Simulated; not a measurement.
NiO$_{2}$: do energies and stresses tell the same story?

All numbers below come from an electronic-structure code, DFT PBE+D3(BJ), scalar-relativistic, plane waves, PAW.

Settings: cutoff 420 eV, Γ-centred mesh 12×12×6 on the computed 3-atom cell, Gaussian smearing of 0.02 eV; no spin polarisation.

Relaxed cell: P-3m1, a = 2.814 Å, b = 2.814 Å, c = 4.432 Å, α = 90.00°, β = 90.00°, γ = 120.00°, 3 atoms in the primitive cell. Whether it is the stable form of this composition wasn't checked.

Energies at zero smearing and pressures from the stress tensor, at volumes with shape and atoms relaxed:
```tsv
V (Å³/atom)	E − E(first) (meV/atom)	P (GPa)
8.915	0.00	8.59
9.219	-12.96	5.30
9.522	-20.54	2.88
9.826	-24.26	1.17
10.130	-25.26	-0.01
10.434	-24.45	-0.82
10.738	-22.52	-1.26
11.143	-18.92	-1.58
```

**Question.** Check P = −dE/dV between neighbouring volumes, and get the bulk modulus from the pressures alone.

**Answer.** With 1 eV/Å³ = 160.2 GPa:
| middle V (Å³/atom) | −ΔE/ΔV (GPa) | mean P (GPa) |
| --- | --- | --- |
| 9.067 | 6.832 | 6.944 |
| 9.370 | 3.994 | 4.088 |
| 9.674 | 1.965 | 2.023 |
| 9.978 | 0.524 | 0.581 |
| 10.282 | -0.427 | -0.416 |
| 10.586 | -1.017 | -1.044 |
| 10.941 | -1.422 | -1.422 |

The two differ by 0.11 GPa at most. The mean of two end pressures misses the average over a step by about ΔV² P″/12, up to 0.08 GPa here; with that taken off 0.04 GPa remains, from the finite cutoff, the mesh or the relaxation's tolerance. Around V = 10.130 Å³/atom, the two neighbours give B = −V ΔP/ΔV = 10.130 × 1.99 / 0.608 = 33.2 GPa, against B0 = 32.4 GPa from the Birch–Murnaghan fit of the energies, which describes these points poorly (B0' = 13.1).

A ferromagnetic start lost its moments in a first run, so spin was left out; other magnetic orders weren't tried.

Wall-clock times with 3 atoms in the input, where recorded: PBE+D3(BJ) fixed-volume relaxation (7 runs), 12 to 13 s each on one thread of Intel Xeon 6975P-C (Granite Rapids); PBE+D3(BJ) single point, 67 s on one thread of Intel Xeon at 2.5 GHz (Skylake/Cascade Lake); PBE+D3(BJ) cell relaxation, 86 s on one thread of Intel Xeon at 2.5 GHz (Skylake/Cascade Lake). Each time covers all that its run computed. The hosts were shared, so the times are rough. The program was a development build.
